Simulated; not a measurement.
The cell is a 5-atom cell of CsO3I from a published structure; cell and atoms were relaxed with r2SCAN. It is trigonal, R3m (No. 160); conventional cell a = 6.629 Å, c = 8.121 Å, 20.60 Å³ an atom. Cs is surrounded by 12 O at 3.22–3.47 Å; I is surrounded by 3 O at 1.81 Å; O is surrounded by 1 I at 1.81 Å and 4 Cs at 3.22–3.47 Å.

```cif
data_structure
_symmetry_space_group_name_H-M 'R3m:H'
_symmetry_Int_Tables_number 160
_cell_length_a 6.6290
_cell_length_b 6.6290
_cell_length_c 8.1206
_cell_angle_alpha 90.000
_cell_angle_beta 90.000
_cell_angle_gamma 120.000
_cell_volume 309.04
loop_
_atom_site_label
_atom_site_type_symbol
_atom_site_symmetry_multiplicity
_atom_site_Wyckoff_symbol
_atom_site_fract_x
_atom_site_fract_y
_atom_site_fract_z
_atom_site_occupancy
Cs1 Cs 3 a 0.00000 0.00000 0.30356 1
I1 I 3 a 0.00000 0.00000 0.78616 1
O1 O 9 b 0.13991 0.86009 0.68249 1
```

3 runs of the program on this cell differ in the functional (and in the settings that go with it). Levels are in eV from each run's valence top; v1 is the last filled band, c1 the first empty one.

Run A, mean stress -2.4 GPa (compression positive):

| point | v5 | v3 | v1 | c1 | c2 | c3 |
| --- | --- | --- | --- | --- | --- | --- |
| Γ | -1.39 | -0.94 | -0.86 | 5.69 | 6.45 | 6.45 |
| T | -1.78 | -0.84 | 0.00 | 3.07 | 3.07 | 4.25 |
| L | -1.59 | -1.13 | -0.80 | 4.26 | 6.13 | 6.48 |

Run B, mean stress -3.0 GPa (compression positive):

| point | v5 | v3 | v1 | c1 | c2 | c3 |
| --- | --- | --- | --- | --- | --- | --- |
| Γ | -3.44 | -2.42 | -2.08 | 14.47 | 14.81 | 14.81 |
| T | -3.33 | -2.52 | 0.00 | 11.36 | 11.36 | 13.59 |
| L | -3.35 | -2.79 | -1.40 | 12.94 | 15.56 | 15.82 |

Run C, mean stress -1.5 GPa (compression positive):

| point | v5 | v3 | v1 | c1 | c2 | c3 |
| --- | --- | --- | --- | --- | --- | --- |
| Γ | -1.97 | -1.38 | -1.27 | 8.41 | 9.03 | 9.03 |
| T | -2.25 | -1.31 | 0.00 | 5.40 | 5.40 | 7.00 |
| L | -2.11 | -1.61 | -1.01 | 6.75 | 8.96 | 9.45 |

Task: Match the runs to LDA, DDH-PBE0, Hartree-Fock.

Result: A is LDA, B is Hartree-Fock, C is DDH-PBE0. In order of the gap: LDA 3.07, DDH-PBE0 5.40, Hartree-Fock 11.36 eV.

No spin polarisation; the structure comes from an open crystallographic database, the properties from the calculation.

No spin-orbit coupling is included; it can move band edges with weight on the heavy atoms by tenths of an eV.

The program warns that its thresholds are loose for a hybrid's stress.

The meshes of the hybrids are coarse, so their gaps aren't converged to the digits shown.
